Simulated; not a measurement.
**An inverse problem**

Cell vectors (Å):

```
0.0000 2.1605 2.1605
2.1605 0.0000 2.1605
2.1605 2.1605 0.0000
```

```
atom       a       b       c
   X  0.2500  0.2500  0.2500
   X  0.7500  0.7500  0.7500
   C  0.0000  0.0000  0.0000
```

These are results of r²SCAN, all-electron LAPW, scalar-relativistic, not measurements. k mesh 8×8×8, fixed occupations.

Harmonic phonons of a crystal by Kohn-Sham DFT at the given cell, standard atomic masses, acoustic sum rule imposed; negative wavenumbers are unstable modes.

```csv
point,q a (r.l.u.),q b (r.l.u.),q c (r.l.u.),branch,phonon wavenumber (cm⁻¹)
Gamma,0,0,0,4,641.8
Gamma,0,0,0,7,710.3
L,0.5,0,0,1,436.6
L,0.5,0,0,3,611.8
L,0.5,0,0,5,627.2
L,0.5,0,0,6,665.2
L,0.5,0,0,8,815.6
L,0.5,0,0,9,816
X,0.5,0.5,0,1,400.9
X,0.5,0.5,0,3,415.5
X,0.5,0.5,0,4,626.9
X,0.5,0.5,0,6,728.7
X,0.5,0.5,0,8,793.2
X,0.5,0.5,0,9,982.6
```

All X atoms are one element. Which one was computed?

Be; the crystal is Be$_{2}$C (Fm-3m).

Keep in mind: no LO-TO term at the zone centre.

Cost: the r2SCAN phonon run behind this needed 97 s on 2 threads of Intel Xeon Platinum 8488C (Sapphire Rapids), with a peak memory of 0.65 GiB. The host was shared with other jobs. The program was a development build.
